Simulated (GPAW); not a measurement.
A run of GPAW 26.7.0 is set up as follows.

File run.py:

```python
import numpy as np
from ase.calculators.mixing import SumCalculator
from ase.dft.bandgap import bandgap
from ase.io import read, write
from dftd3.ase import DFTD3
from gpaw import GPAW, PW

atoms = read('H2W4S9.xyz')
atoms.pbc = (True, True, False)

calc = GPAW(mode=PW(450),
            xc='PBE',
            kpts={'size': (4, 4, 1), 'gamma': True},
            occupations={'name': 'fermi-dirac', 'width': 0.05},
            nbands=95,
            convergence={'density': 1e-05, 'energy': 1e-05},
            maxiter=150,
            poissonsolver={'dipolelayer': 'xy'},
            txt='gpaw.txt')
atoms.calc = SumCalculator([calc, DFTD3(method='pbe', damping='d3bj')])
energy = atoms.get_potential_energy()
forces = atoms.get_forces()
calc.write('gs.gpw')
write('result.traj', atoms)
print(f'Energy: {energy:.6f} eV')
print('Forces (eV/A):')
print(forces.round(4))
print('Fermi level:', round(calc.get_fermi_level(), 4), 'eV')
print(f'Gap: {bandgap(calc)[0]:.4f} eV, direct: {bandgap(calc, direct=True)[0]:.4f} eV')

v = calc.get_electrostatic_potential().mean(axis=(0, 1))
z = np.arange(len(v)) * atoms.cell[2, 2] / len(v)
ef = calc.get_fermi_level()
np.savetxt('planar.dat', np.c_[z, v], fmt='%.4f')
below, above = np.interp([1.5, atoms.cell[2, 2] - 1.5], z, v) - ef
print(f'Work functions: bottom {below:.4f} eV, top {above:.4f} eV')
print('Dipole moment:', *calc.get_dipole_moment().round(5), 'e A')

slab, molecule = atoms[:12], atoms[12:]
molecule.set_initial_magnetic_moments([0.0, 0.0, 0.0])
c1 = GPAW(mode=PW(450),
          xc='PBE',
          kpts={'size': (4, 4, 1), 'gamma': True},
          occupations={'name': 'fermi-dirac', 'width': 0.05},
          nbands=-12,
          convergence={'density': 1e-05, 'energy': 1e-05},
          maxiter=150,
          poissonsolver={'dipolelayer': 'xy'},
          txt='slab.txt')
slab.calc = SumCalculator([c1, DFTD3(method='pbe', damping='d3bj')])
c2 = GPAW(mode=PW(450),
          xc='PBE',
          kpts={'size': (4, 4, 1), 'gamma': True},
          occupations={'name': 'fermi-dirac', 'width': 0.01},
          nbands=-6,
          convergence={'density': 1e-05, 'energy': 1e-05},
          maxiter=150,
          poissonsolver={'dipolelayer': 'xy'},
          txt='molecule.txt')
molecule.calc = SumCalculator([c2, DFTD3(method='pbe', damping='d3bj')])
e1, e2 = slab.get_potential_energy(), molecule.get_potential_energy()
print(f'Slab {e1:.6f} eV, molecular layer {e2:.6f} eV, interaction {energy - e1 - e2:.6f} eV')
drho = calc.get_pseudo_density() - c1.get_pseudo_density() - c2.get_pseudo_density()
area = np.linalg.norm(np.cross(*atoms.cell[:2]))
np.savetxt('rearranged.dat', np.c_[np.arange(drho.shape[2]) * atoms.cell[2, 2] / drho.shape[2], drho.mean(axis=(0, 1)) * area], fmt='%.5f')
v1 = c1.get_electrostatic_potential().mean(axis=(0, 1))
print(f'Top work function of the bare slab: {np.interp(atoms.cell[2, 2] - 1.5, z, v1) - c1.get_fermi_level():.4f} eV')
```

H2W4S9.xyz

```xyz
15
Lattice="6.3160015371 -0.0000000000 0.0000000000 -3.1580007687 5.4698177815 0.0000000000 0.0000000000 0.0000000000 23.1567553070" Properties=species:S:1:pos:R:3 pbc="T T T"
S      3.1580007685      1.8232725938      8.0000000000
S      1.5790003842      4.5581814846      8.0000000000
S      0.0000000000      1.8232725938      8.0000000000
S     -1.5790003844      4.5581814846      8.0000000000
W      1.5790003842      0.9116362969      9.5839758100
W     -0.0000000001      3.6465451877      9.5839758100
W      4.7370011528      0.9116362969      9.5839758100
W      3.1580007684      3.6465451877      9.5839758100
S      3.1580007685      1.8232725938     11.1303553070
S      1.5790003842      4.5581814846     11.1303553070
S      0.0000000000      1.8232725938     11.1303553070
S     -1.5790003844      4.5581814846     11.1303553070
S      2.5555582857      2.7507273903     13.9235553070
H      1.5790003842      2.7349088908     14.9367553070
H      1.5790003842      2.7349088908     12.9103553070
```

Potentials or basis: GPAW PAW data sets (gpaw-data 1.2.1), pw.

Launch:

```console
$ OMP_NUM_THREADS=1 python run.py
```

Problem. What does it give for the interaction energy at frozen geometry?

Solution. -0.03 eV.

Problem. Estimate the dispersion energy per atom.

Solution. -0.271 eV.

Problem. Estimate the ionisation potential of the upper face.

Solution. 5.63 eV.

Forces on the atoms (eV/Å):
```
S    0.005 -0.004  0.047
S    0.000  0.003  0.058
S    0.002 -0.002  0.072
S    0.000  0.001  0.061
W    0.042  0.009 -0.602
W    0.009  0.034 -0.666
W   -0.052 -0.004 -0.702
W   -0.013 -0.002 -0.639
S    0.272 -0.178  0.057
S   -0.042  0.167  0.409
S   -0.047 -0.009  0.574
S    0.001 -0.002  0.610
S   -1.582 -0.112  0.374
H    0.738  0.114 -0.743
H    0.666 -0.015  1.089
```

Caveat: the Fermi level lies in a gap; these data sets are soft for forces on short bonds; spin-orbit coupling is left out, which moves the levels of the heavy elements.

The GPAW run behind this took 12 min of wall time on one thread of Intel Xeon Platinum 8259CL (Skylake/Cascade Lake). The host was shared, so the time is rough.
